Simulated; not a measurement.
**Trial inputs on MnV**

The reference input for the program (plane-wave DFT with PAW):

```yaml
crystal:
  lattice:
    - [2.9, 0.0, 0.0]
    - [0.0, 2.9, 0.0]
    - [0.0, 0.0, 2.9]
  atoms:
    - { symbol: Mn, position: [0.0, 0.0, 0.0], spin: 4.0 }
    - { symbol: V, position: [0.5, 0.5, 0.5], spin: 2.0 }
basis:
  ecutwfc: 420
kpoints:
  mp_grid: { grid: [6, 6, 6] }
hamiltonian:
  xc: pbe
scf:
  occupations: { method: gaussian, width: 0.1 }
  lower_state_search: "off"
output:
  forces: true
  stress: true
  eigenvalues: true
  populations: true
magnetization:
  spin_polarized: true
```

Command:

```bash
dft run input.yaml --threads 1 --pin off --max-ram 1331MiB --backend cpu --events-out ev --progress --plain --runs-dir out
```

The run converges in 25 SCF iterations on 20 irreducible k-points: pressure -6.48 GPa, no gap, cell moment 0.00 μB. It warns that the count of filled bands differs between k-points; that the starting moments were lost.

The inputs are trials, many of them unsound on purpose. Their numbers show the effect of the settings and aren't properties of the material. Each trial's input is given as a difference from the reference's; energies are extrapolated to zero smearing where there is one, and pressure is positive in compression.

Trial 1:

```diff
 crystal:
   atoms:
-    - { symbol: Mn, position: [0.0, 0.0, 0.0], spin: 4.0 }
-    - { symbol: V, position: [0.5, 0.5, 0.5], spin: 2.0 }
+    - { symbol: Mn, position: [0.0, 0.0, 0.0] }
+    - { symbol: V, position: [0.5, 0.5, 0.5] }
 basis:
-  ecutwfc: 420
+  ecutwfc: "16 Ry"
 kpoints:
-  mp_grid: { grid: [6, 6, 6] }
+  mp_grid: { kspacing: 1.1 }
+  band_path: { path: [VBM, CBM], npoints: 5 }
 scf:
-  lower_state_search: "off"
 output:
-  populations: true
-magnetization:
-  spin_polarized: true
```

The run converges in 9 SCF iterations on 4 irreducible k-points: energy 6.11 eV per atom above the reference, pressure 7.74 GPa (unreliable at so low a cutoff), no gap. It warns that the cutoff lies under the recommended one, 420 eV for these potentials.

Trial 2:

```diff
 crystal:
   atoms:
-    - { symbol: Mn, position: [0.0, 0.0, 0.0], spin: 4.0 }
-    - { symbol: V, position: [0.5, 0.5, 0.5], spin: 2.0 }
+    - { symbol: Mn, position: [0.0, 0.0, 0.0] }
+    - { symbol: V, position: [0.5, 0.5, 0.5] }
 kpoints:
+  band_path: { path: [[0, 0, 0], [0.5, 0, 0], [0.5, 0.5, 0.5]], npoints: 4 }
 scf:
-  occupations: { method: gaussian, width: 0.1 }
-  lower_state_search: "off"
+  occupations: { method: fermi_dirac, width: 0.15 }
 output:
-  populations: true
-magnetization:
-  spin_polarized: true
```

The run converges in 7 SCF iterations on 20 irreducible k-points: energy 5.58 meV per atom above the reference, pressure -6.32 GPa, no gap.

Trial 3:

```diff
 crystal:
   atoms:
-    - { symbol: Mn, position: [0.0, 0.0, 0.0], spin: 4.0 }
-    - { symbol: V, position: [0.5, 0.5, 0.5], spin: 2.0 }
+    - { symbol: Mn, position: [0.0, 0.0, 0.0] }
+    - { symbol: V, position: [0.5, 0.5, 0.5] }
 basis:
-  ecutwfc: 420
+  ecutwfc: "20 Ha"
+  ecutrho_ratio: 12
 kpoints:
-  mp_grid: { grid: [6, 6, 6] }
+  mp_grid: { grid: [1, 1, 1] }
 scf:
-  lower_state_search: "off"
+  mixing: { algorithm: broyden, beta: 0.055, ndim: 2 }
+  max_iter: 98
 output:
-  populations: true
-magnetization:
-  spin_polarized: true
```

The run converges in 32 SCF iterations on 1 irreducible k-point: energy 3.73 eV per atom below the reference, pressure -50.52 GPa, gap on the sampled k-points 2.05 eV (the reference is a metal, so it comes from the sampling or the changed settings).

Trial 4:

```diff
 crystal:
   atoms:
-    - { symbol: Mn, position: [0.0, 0.0, 0.0], spin: 4.0 }
-    - { symbol: V, position: [0.5, 0.5, 0.5], spin: 2.0 }
+    - { symbol: Mn, position: [0.0, 0.0, 0.0] }
+    - { symbol: V, position: [0.5, 0.5, 0.5] }
 basis:
-  ecutwfc: 420
+  ecutwfc: 60
+  xc_grid: 1
 scf:
-  lower_state_search: "off"
+  max_iter: 90
 output:
-  populations: true
-magnetization:
-  spin_polarized: true
```

The run converges in 8 SCF iterations on 20 irreducible k-points: energy 556 eV per atom above the reference, pressure -7240 GPa (unreliable at so low a cutoff), no gap. It warns that the cutoff lies under the recommended one, 420 eV for these potentials; that the model core charge isn't resolved on the dense grid.

Trial 5:

```diff
 crystal:
   atoms:
-    - { symbol: Mn, position: [0.0, 0.0, 0.0], spin: 4.0 }
-    - { symbol: V, position: [0.5, 0.5, 0.5], spin: 2.0 }
+    - { symbol: Mn, position: [0.0, 0.0, 0.0] }
+    - { symbol: V, position: [0.5, 0.5, 0.5] }
 hamiltonian:
+  hubbard:
+    sites: [{ species: V, l: d, u_eff: 2.6 }]
+    projectors: ortho-atomic
 scf:
-  occupations: { method: gaussian, width: 0.1 }
-  lower_state_search: "off"
+  occupations: { method: fermi_dirac, width: 0.058 }
 output:
-  populations: true
-magnetization:
-  spin_polarized: true
```

The run converges in 13 SCF iterations on 20 irreducible k-points: pressure -5.06 GPa, no gap. It warns that the count of filled bands differs between k-points. Under a U the state reached may not be the lowest.

Trial 6:

```diff
 crystal:
   atoms:
-    - { symbol: Mn, position: [0.0, 0.0, 0.0], spin: 4.0 }
-    - { symbol: V, position: [0.5, 0.5, 0.5], spin: 2.0 }
+    - { symbol: Mn, position: [0.0, 0.0, 0.0] }
+    - { symbol: V, position: [0.5, 0.5, 0.5] }
 basis:
-  ecutwfc: 420
+  ecutwfc: 300
 kpoints:
-  mp_grid: { grid: [6, 6, 6] }
+  mp_grid: { grid: [2, 2, 2], shift: [0.5, 0.5, 0] }
 hamiltonian:
+  pseudopotentials: { kind: nc }
 scf:
-  occupations: { method: gaussian, width: 0.1 }
-  lower_state_search: "off"
+  occupations: { method: fermi_dirac, width: "1000 K" }
+  convergence: { dr2_threshold: "1e-8 eV" }
 output:
-  populations: true
+relax:
+  adjacent_minimum: "off"
+  f_tol: 0.04
+  max_steps: 5
-magnetization:
-  spin_polarized: true
```

The relaxation ends after 1 step and 14 SCF iterations, 0.00 meV per atom in free energy under its start, at 12.19 Å³/atom: pressure -36.91 GPa (unreliable at so low a cutoff). It warns that the cutoff lies under the recommended one, 1306 eV for these potentials; that the SCF threshold is loose for the stress; that the mesh lowers the symmetry.

Trial 7:

```diff
 crystal:
   atoms:
-    - { symbol: Mn, position: [0.0, 0.0, 0.0], spin: 4.0 }
-    - { symbol: V, position: [0.5, 0.5, 0.5], spin: 2.0 }
+    - { symbol: Mn, position: [0.0, 0.0, 0.0] }
+    - { symbol: V, position: [0.5, 0.5, 0.5] }
-basis:
-  ecutwfc: 420
+basis: {}
 hamiltonian:
+  hubbard: { sites: [{ species: Mn, l: d, u_eff: 0.77 }] }
 scf:
-  occupations: { method: gaussian, width: 0.1 }
-  lower_state_search: "off"
+  occupations: { method: gaussian, width: 0.39 }
+  max_iter: 60
 output:
-  populations: true
-magnetization:
-  spin_polarized: true
```

The run converges in 13 SCF iterations on 20 irreducible k-points: pressure -6.19 GPa, no gap. It warns that the count of filled bands differs between k-points.

Trial 8 (one atom moved):

```diff
 crystal:
   atoms:
-    - { symbol: Mn, position: [0.0, 0.0, 0.0], spin: 4.0 }
-    - { symbol: V, position: [0.5, 0.5, 0.5], spin: 2.0 }
+    - { symbol: Mn, position: [0.0, 0.0, 0.0] }
+    - { symbol: V, position: [0.5, 0.5, 0.5172413793] }
 basis:
-  ecutwfc: 420
+  ecutwfc: 220
+  ecutrho_ratio: 12
 kpoints:
-  mp_grid: { grid: [6, 6, 6] }
+  mp_grid: { grid: [2, 2, 2] }
 hamiltonian:
-  xc: pbe
+  xc: lda
 scf:
-  occupations: { method: gaussian, width: 0.1 }
-  lower_state_search: "off"
+  occupations: { method: cold, width: 0.019 }
+  mixing: { algorithm: anderson, beta: 0.17, ndim: 3, q_tf: 1.4 }
+  max_iter: 85
 output:
-  populations: true
+accuracy: medium
-magnetization:
-  spin_polarized: true
```

The run converges in 20 SCF iterations on 6 irreducible k-points: pressure -20.63 GPa (unreliable at so low a cutoff), largest force 1.191 eV/Å (unreliable too), no gap. It warns that the cutoff lies under the recommended one, 420 eV for these potentials.

Trial 9:

```diff
 crystal:
   atoms:
-    - { symbol: Mn, position: [0.0, 0.0, 0.0], spin: 4.0 }
-    - { symbol: V, position: [0.5, 0.5, 0.5], spin: 2.0 }
+    - { symbol: Mn, position: [0.0, 0.0, 0.0] }
+    - { symbol: V, position: [0.5, 0.5, 0.5] }
+  symmetry: { detect: true }
 basis:
-  ecutwfc: 420
+  ecutwfc: -300
+  xc_grid: 2
 hamiltonian:
-  xc: pbe
+  xc: pbesol
+  dispersion: d4
 scf:
-  occupations: { method: gaussian, width: 0.1 }
-  lower_state_search: "off"
+  occupations: { method: gaussian, width: 0.037 }
+  max_iter: 94
 output:
-  populations: true
-magnetization:
-  spin_polarized: true
```

The program refuses the input:

```text
Error: invalid value for `basis.ecutwfc`: must be finite and > 0; got -300 eV
```

Next try, with these keys changed back:

```diff
 basis:
-  ecutwfc: -300
+  ecutwfc: 420
```

The run converges in 6 SCF iterations on 20 irreducible k-points: pressure -17.40 GPa, no gap.

Wall times with 2 atoms in the input, where recorded: PBE relaxation, 0.29 s; LDA single point, 0.72 s; PBEsol+D4 single point, 1.8 s; PBE+U single point (2 runs), 1.5 to 2.7 s each; PBE single point (5 runs), 0.65 to 4 s each. They ran on one thread (processor not recorded). This isn't a like-for-like benchmark. The program was a development build.
